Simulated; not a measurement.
**Generalised stacking fault in TiAl**

Computed with an electronic-structure code, DFT PBEsol, scalar-relativistic, plane waves, PAW. Cutoff 420 eV, Γ-centred 24×24×5 k-points, Gaussian smearing of 0.15 eV. No spin polarisation. Energies are free energies at this smearing, counted from the undisturbed cell; pressure is positive in compression.

The starting cell (relaxed at this level; it needn't be the usual structure):

```yaml
crystal:
  lattice:
    - [-2.84782, 0.00000, 0.00000]
    - [-1.42391, -2.46629, 0.00000]
    - [0.00000, 0.00000, 13.85983]
  atoms:
    - { symbol: Ti, position: [0.00000, 0.00000, 0.24998] }
    - { symbol: Ti, position: [0.00000, 0.00000, 0.58332] }
    - { symbol: Ti, position: [0.00000, 0.00000, 0.91665] }
    - { symbol: Al, position: [0.33333, 0.33333, 0.08332] }
    - { symbol: Al, position: [0.33333, 0.33333, 0.41665] }
    - { symbol: Al, position: [0.33333, 0.33333, 0.74998] }
```

The cut lies on the cell's a–b face, a (0 0 1) plane (indices in the standard cell, whose axes needn't be the Cartesian ones shown) of area 7.02 Å², between layers 2.31 Å apart. Vector c is tilted by f times 1·a + 1·b (length 4.933 Å) with the atoms' Cartesian places fixed: one unrelaxed fault a cell. The cell is metallic on the mesh throughout.

Over the sampled range (0.0000 to 0.8333), is the undisturbed cell the lowest point?

Yes, every other sampled point lies higher.

The scan:

| f | γ (mJ/m²) |
| --- | --- |
| 0.0000 | 0 |
| 0.1667 | 330 |
| 0.3333 | 228 |
| 0.5000 | 1253 |
| 0.6667 | 2787 |
| 0.8333 | 1193 |

Timing: 6 of the runs behind this (PBEsol single point; inputs of 6 atoms) needed 48 s to 2.7 min of wall time each (median 2.4 min), on 2 threads of Arm Neoverse N1. Launch command: `dft run input.yaml --threads 2 --pin off --max-ram 5120MiB --backend cpu --events-out ev --progress --plain --runs-dir out`. The hosts were shared, so the times are rough. The program was a development build.
